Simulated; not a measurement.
**EuZn2P2 under changes of volume**

One of the cells (19.771 Å³/atom); the others are scaled copies at fixed shape and fractional positions:

```
Eu Zn P
1.0
     4.06419    0.00000    0.00000
    -2.03209    3.51969    0.00000
     0.00000    0.00000    6.91073
Eu Zn P
1 2 2
Direct
  0.00000 0.00000 0.00000
  0.33333 0.66667 0.63406
  0.66667 0.33333 0.36594
  0.33333 0.66667 0.27023
  0.66667 0.33333 0.72977
```

The cell is a database's computed one.

- Program: an electronic-structure code
- Functional: PBE
- Potentials or basis: built-in PAW
- Cutoff: 420 eV (not typed: the program's choice for these potentials)
- k mesh: 8 × 8 × 4
- Occupations: fermi-dirac, width 0.05 eV
- Spin: collinear spin, ferromagnetic start
- Starting moments: [7.0, 0.0, 0.0, 0.0, 0.0] μB

| volume (Å³/atom) | energy over the lowest point (meV/atom) | pressure (GPa) | largest force (eV/Å) |
| --- | --- | --- | --- |
| 18.585 | ? | ? | ? |
| 18.980 | 10.01 | 3.7 | 0.331 |
| 19.376 | 3.07 | 2.0 | 0.264 |
| 19.771 | 0.00 | 0.5 | 0.202 |
| 20.167 | 0.44 | -0.8 | 0.145 |
| 20.562 | 4.00 | -2.0 | 0.093 |
| 20.957 | 10.34 | -3.1 | 0.045 |

What does the run at 18.585 Å³/atom give?

Energy over the lowest point 21.32 meV/atom; pressure 5.5 GPa; largest force 0.404 eV/Å.

Worked out: A Birch-Murnaghan fit of order 3 (a polynomial in V^(-2/3)) to the other rows has its minimum at 19.92 Å³/atom with B0 = V·E''(V) = 68 GPa and B' = 4.5 at fixed shape and positions, which overstates the stiffness. It gives 21.28 meV/atom at 18.585 Å³/atom, against the run's 21.32, and -dE/dV = 5.5 GPa, against 5.5.

Energies are extrapolated to zero smearing.

Caveats: a cell with one magnetic atom can't hold antiferromagnetic order, which such compounds often take; without U or exact exchange the f levels are misplaced, which can close gaps and shift moments and volumes.

Run times: 7 timed runs behind this (PBE single point; inputs of 5 atoms) took 20 to 23 s of wall time each (median 21 s), on one thread of Intel Xeon at 2.3 GHz. Launch command: `dft run input.yaml --threads 1 --pin off --max-ram 3584MiB --backend cpu --events-out ev --progress --plain --runs-dir out`. The hosts were shared, so the times are rough. The program was a development build.
